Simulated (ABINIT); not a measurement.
Crystal: ZrO2.

```xyz
3
Lattice="0.0000 2.5451 2.5451 2.5451 0.0000 2.5451 2.5451 2.5451 0.0000" Properties=species:S:1:pos:R:3 pbc="T T T"
Zr    0.0000    0.0000    0.0000
O     3.8176    3.8176    3.8176
O     1.2725    1.2725    1.2725
```

Measurements of this composition are mostly on another form, of space group No. 14.

Base run:

```yaml
Program: ABINIT 10.8.3 (patched build)
Functional: PBE
Potentials_or_basis: JTH PAW PBE v2.0
Cutoff: 626 eV
k_mesh: 9 × 9 × 9
Occupations: fermi-dirac, width 0.05 eV
Spin: no spin polarisation
Hubbard_terms: Zr d U = 6 eV
```

Its results: band gap on the k mesh 4.48 eV, indirect (least direct gap 4.58 eV); pressure 10.6 GPa.

**Question.** The run is repeated on the same cell with these changes: hubbard terms from Zr d U = 6 eV to Zr d U = 8 eV. What comes out?

**Answer.** Band gap on the k mesh 4.70 eV, indirect (least direct gap 4.78 eV); pressure 13.2 GPa.

Caveats: an odd mesh through Γ misses points on the zone boundary, where band edges often lie.

Two timed runs behind this (PBE+U single point; inputs of 3 atoms) took 25 s of wall time each, on one thread of AMD EPYC 7R43 (Zen 3). Launch command: `abinit run.abi > log 2>&1`. The hosts were shared with other jobs, which can slow a run.
